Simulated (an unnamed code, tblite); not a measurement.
AlGa₃N₄: GFN1-xTB, run from Python

These are simulated results from tblite 0.8.0, not measurements. The cell began as a database structure and was relaxed with r2SCAN in plane waves (unnamed code). It may be hypothetical. All runs are without spin polarisation.

Space group P-43m (No. 215), cubic; a = 4.465 Å in the conventional setting, 11.13 Å³ an atom. Al has 4 N at 1.89 Å; Ga has 4 N at 1.95 Å; N has 1 Al at 1.89 Å and 3 Ga at 1.95 Å.

tblite solves periodic systems at the zone centre alone, so the script builds a cluster of 2×2×2 conventional cells (64 atoms), which folds in a coarse mesh of k points.

Input script:

```python
import json
from ase import Atoms
from ase.build import make_supercell
from ase.units import Bohr, GPa, Hartree
from tblite.interface import Calculator

atoms = Atoms(['Al', 'Ga', 'Ga', 'Ga', 'N', 'N', 'N', 'N'],
              cell=[[4.46546456, 0.0, 0.0], [0.0, 4.46546456, 0.0], [0.0, 0.0, 4.46546456]],
              scaled_positions=[[0.0, 0.0, 0.0], [0.5, 0.5, 0.0], [0.5, 0.0, 0.5], [0.0, 0.5, 0.5], [0.755340909, 0.755340909, 0.244659091], [0.755340909, 0.244659091, 0.755340909], [0.244659091, 0.755340909, 0.755340909], [0.244659091, 0.244659091, 0.244659091]],
              pbc=True)
cluster = make_supercell(atoms, [[2, 0, 0], [0, 2, 0], [0, 0, 2]])
calc = Calculator('GFN1-xTB', cluster.numbers, cluster.positions / Bohr, lattice=cluster.cell[:] / Bohr, periodic=cluster.pbc)
calc.set('temperature', 0.02 / Hartree)
calc.set('max-iter', 150)
res = calc.singlepoint()
levels = res.get('orbital-energies') * Hartree
nv = round(res.get('orbital-occupations').sum() / 2)
cells = len(cluster) // len(atoms)
out = {'energy_per_cell': res.get('energy') * Hartree / cells, 'homo': levels[nv - 1], 'lumo': levels[nv],
       'stress': (-res.get('virial') * Hartree / cluster.get_volume() / GPa).tolist(), 'charges': res.get('charges')[:len(atoms)].tolist(), 'electrons': 2 * nv / cells}
json.dump(out, open('results.json', 'w'))
for key, value in out.items():
    print(key, value)
```

Command: `python run.py`.

What it printed:

```
------------------------------------------------------------
  cycle        total energy    energy error   density error
------------------------------------------------------------
      1     -120.4646298246  -1.2058405E+02   9.8142507E-01
      2     -90.05476462207   3.0409865E+01   1.1496067E+00
      3     -137.8752951965  -4.7820531E+01   4.7677160E-01
      4     -144.0186869090  -6.1433917E+00   1.4465321E-01
      5     -144.4346507938  -4.1596388E-01   2.6330781E-02
      6     -144.4250501879   9.6006058E-03   1.8323482E-02
      7     -144.4396967770  -1.4646589E-02   5.5145661E-03
      8     -144.4411862852  -1.4895083E-03   1.9326818E-03
      9     -144.4411897922  -3.5069817E-06   1.8531558E-03
     10     -144.4412079909  -1.8198652E-05   5.7894000E-04
     11     -144.4412255031  -1.7512250E-05   1.3172052E-04
     12     -144.4412256602  -1.5704668E-07   6.8338703E-05
     13     -144.4412257466  -8.6413849E-08   9.7373870E-06
------------------------------------------------------------

energy_per_cell -491.305743952861
homo -11.865651310509275
lumo -10.598811095560272
stress [[17.247626569929263, -4.674984389304879e-06, -4.6749556551636255e-06], [-4.674984389200625e-06, 17.247626569827037, -4.674944840432599e-06], [-4.674955654883736e-06, -4.674944839714127e-06, 17.247626569862167]]
charges [0.4091705053130802, 0.39548689909547086, 0.3954868990982885, 0.3954868990772358, -0.3989346046669411, -0.39893460468372743, -0.39893460470737585, -0.3989245269235562]
electrons 32.0
```

The cycle table is in hartree for the whole cluster, and the lines after it are in eV (the energy for one cell). The printed stress is in GPa and positive in compression, and the pressure is its mean diagonal.

GFN1-xTB gives a gap of 1.27 eV. On the same cell, plane-wave PBE (unnamed code, 6×6×6 k points and the special points) gives a gap of 2.36 eV and r2SCAN a gap of 2.82 eV; on shared hosts these took about 7.9 and 20 core-seconds on the 8-atom cell. Semilocal gaps usually lie below measured ones. xTB was fitted to molecules, so gaps, charges and pressures of solids can be far off, and the gap also depends on the size of the cluster.

The pressure on this cell is 17.2 GPa (positive in compression).

xTB was fitted mostly to molecules, and a small cluster samples few k points, so gaps, pressures and kinks along a curve can be far from a solid's.

The runs are scalar-relativistic, without spin-orbit coupling.
